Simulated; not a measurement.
# Equilibrium volume of YN by functional

```yaml
crystal:
  lattice:
    - [0.00000, 2.43850, 2.43850]
    - [2.43850, 0.00000, 2.43850]
    - [2.43850, 2.43850, 0.00000]
  atoms:
    - { symbol: Y, position: [0.00000, 0.00000, 0.00000] }
    - { symbol: N, position: [0.50000, 0.50000, 0.50000] }
```

Conventional cell: a = 4.877 Å, b = 4.877 Å, c = 4.877 Å, α = 90.00°, β = 90.00°, γ = 90.00°. Around Y (atom 1) lie 6 N at 2.44 Å. N (atom 2) is surrounded by 6 Y at 2.44 Å.

The cell is COD entry 9008768, as deposited and not checked against the literature; nothing was relaxed.

All-electron LAPW, scalar-relativistic.

Sampling and basis: a Γ-centred 11×11×11 k mesh, Fermi–Dirac smearing of 0.03 eV, basis error target 1 meV/atom, no spin polarisation.

With PBE, a Birch–Murnaghan fit over five volumes gives V0 = 14.76 Å³/atom, B0 = 159.1 GPa and B0′ = 4.19. At the listed cell (14.50 Å³/atom) the functionals give these pressures:

```csv
functional,P (GPa)
PBE,2.96
LDA,-5.94
PBEsol,-2.10
r²SCAN,2.00
```

**Question.** Taking the stiffness at this cell, B = B0 + B0′P = 171.5 GPa, to hold for all functionals, estimate each one's zero-pressure volume for this shape.

**Answer.** Murnaghan's form from the cell, V0 = V (1 − B0′P/B)^(−1/B0′), gives LDA 14.04, PBEsol 14.33, r²SCAN 14.67 Å³/atom, against 14.76 for PBE; in length, LDA -1.7 %, PBEsol -1.0 %, r²SCAN -0.2 % from PBE. Each functional's own stiffness differs, by 20 to 30 % at times, and the shifts of volume are uncertain by as much.

**Question.** A second PBEsol run at V/V(cell) = 1.04 gives -7.95 GPa. Use both PBEsol points to improve its estimate.

**Answer.** The mean modulus over that step is −ΔP/Δln V = 149 GPa. A Murnaghan curve with the same B0′ through both points has B0 = 171 GPa and V0 = 14.32 Å³/atom, which confirms the first estimate of 14.33.

Timing: 9 timed runs behind this (inputs of 2 atoms) needed 5.8 to 14 s of wall time each (median 7.8 s), on one thread of Arm Neoverse V1 (where recorded). Launch command: `dft run input.yaml --threads 1 --pin off --max-ram 2048MiB --backend cpu --events-out ev --progress --plain --runs-dir out`. Some hosts were shared, and the program was a development build.
